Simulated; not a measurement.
Runs of the program on NiPt. The structure is trigonal, space group R-3m (No. 166). Conventional cell: a = 2.707 Å, b = 2.707 Å, c = 12.689 Å, α = 90.00°, β = 90.00°, γ = 120.00°. Around Pt (site symmetry -3m) lie 6 Ni at 2.63 Å and 6 Pt at 2.71 Å. Ni (site symmetry -3m) has 6 Pt at 2.63 Å and 6 Ni at 2.71 Å as nearest neighbours. The cell comes from a database or a generator and needn't be the stable form of this composition.

| level | k mesh | cutoff (eV) | mesh quality | V0 of scaled cells (Å³/atom) | B0 (GPa) |
| --- | --- | --- | --- | --- | --- |
| PBEsol | 11 × 11 × 11 | 420 | not flagged | (c) | 253 |
| LDA | 11 × 11 × 11 | 420 | not flagged | 12.69 | 273 |
| r2SCAN | 11 × 11 × 11 | 500 | not flagged | (a) | 226 |
| PBE0 | 6 × 6 × 6 | 420 | coarse | 13.53 | (b) |

Alike in all rows: task equation of state; potentials or basis built-in PAW; spin collinear, ferromagnetic start; cell as given; smearing fermi-dirac 0.05 eV.

Question: Estimate the missing entries.

Answer: (a) 13.39; (b) 221; (c) 13.01.

Caveats: some runs use coarse meshes; the cell was scaled at fixed shape and fractional positions, which overstates the stiffness of a crystal with free parameters, most of all of layers and chains; the magnetic or orbital state may not be the lowest (some runs); the PAW data sets were made with another functional, which shifts forces and pressure a little (some runs).

Wall times with 2 atoms in the input: PBEsol equation of state, 91 s on one thread; LDA equation of state, 1.7 min on one thread; r2SCAN equation of state, 4.2 min on one thread; PBE0 equation of state, 16 min on 2 threads. They ran on Intel Xeon at 2.3 GHz or Intel Xeon at 2.7 GHz. Each time covers all that its run computed. The hosts were shared, so the times are rough. The program was a development build.
